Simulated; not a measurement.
# HgTe: Quadrupolar parameters

The cell is a computed structure from the Materials Project (it need not be an observed phase), ions relaxed with PBE at fixed cell.

Space group P3_121 (No. 152); a = 4.6554, c = 10.4232 Å, γ = 120.00°.

| site | Wyckoff | site symmetry | x | y | z |
| --- | --- | --- | --- | --- | --- |
| Hg | 3a | .2. | 0.3288 | 0.3288 | 0.0000 |
| Te | 3b | .2. | 0.4781 | 0.4781 | 0.5000 |

One atom of each set is listed.

The numbers come from a DFT calculation (r2SCAN, plane waves and PAW, scalar-relativistic, 500 eV cutoff, Γ-centred 8×8×4 k-points, Fermi–Dirac smearing 0.01 eV).

V_zz is the principal component of the electric field gradient with the largest magnitude, η = (V_xx − V_yy)/V_zz and C_Q = eQV_zz/h.

²⁰¹Hg: I = 3/2, Q = 387.0 mb. Q values from Pyykkö, Mol. Phys. 116, 1328 (2018).

```json
{"site": "Hg", "atoms": "3", "first shell": "2 Te at 2.75 Å, angle 167°; also 2 Te at 3.28 Å", "V_zz (10²¹ V/m²)": "-44.4", "η": "0.09", "C_Q (MHz)": "-416"}
{"site": "Te", "atoms": "3", "first shell": "2 Hg at 2.75 Å, angle 105°; also 2 Hg at 3.28 Å", "V_zz (10²¹ V/m²)": "-35.0", "η": "0.66", "C_Q (MHz)": "–"}
```

At Hg V_zz points along the line of its two bonds (within 1°). At Te V_zz stands upright on the plane of its two bonds (within 2°).

Te has no stable isotope with a ground-state quadrupole moment in the table, so no C_Q is given.

Spin–orbit coupling is left out, which by the program's warning shifts gradients at and beside heavy atoms such as Hg by some per cent, and by up to a factor of two.

The run took 1.8 min of wall time (1.8 min of CPU time) and 0.96 GiB at its peak, on 1 thread of Arm Neoverse V2 (aarch64; 8 cores open to the job, memory cap 3.0 GiB, no GPU), a shared host with a load of 0.5 a core.
